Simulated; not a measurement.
**Two states of TiPbO₃**

```
CELL_PARAMETERS angstrom
3.97380 0.00000 0.00000
0.00000 7.94759 0.00000
0.00000 0.00000 4.05322
ATOMIC_POSITIONS crystal
Pb 0.00000 0.00000 0.00000
Pb 0.00000 0.50000 0.00000
Ti 0.50000 0.25000 0.52300
Ti 0.50000 0.75000 0.52300
O 0.50000 0.25000 0.06600
O 0.50000 0.75000 0.06600
O 0.50000 0.00000 0.56700
O 0.50000 0.50000 0.56700
O 0.00000 0.25000 0.56700
O 0.00000 0.75000 0.56700
```

Single point with r2SCAN, with U_eff = 2.76 eV on Ti d (all-electron-ortho-atomic projectors). Cutoff 500 eV, PAW datasets, 5×3×5 Γ-centred k mesh, gaussian filling (width 0.027 eV). The cell carries a charge of -2 e on a uniform background.

State A: Ti3 up, Ti4 down (collinear spin). State B: Ti3 up, Ti4 up (collinear spin).

Question: Compare the two self-consistent states.

Answer: They are level within 1 meV an atom.

```csv
state,free energy (meV/atom),largest moment in a small sphere (μB),net moment (μB/cell),gap on mesh (eV),pressure (GPa),largest force (eV/Å)
A,0.0,0.63,0.00,metal,n/a,1.61
B,0.6,0.64,1.97,metal,n/a,1.69
```

Origin: a database entry at a rescaled volume. Caveats: the k mesh is coarse if the cell is a metal; atoms or cell far from equilibrium; charged cell with a uniform background; the state breaks the symmetry of the cell.

Of two timed runs behind this (inputs of 10 atoms), the shorter needed 86 s of wall time and the longer 2.1 min, on 2 threads of Intel Xeon Platinum 8259CL (Skylake/Cascade Lake). Launch command: `dft run input.yaml --threads 2 --pin off --max-ram 5120MiB --backend cpu --events-out ev --progress --plain --runs-dir out`. The hosts were shared, and the program was a development build.
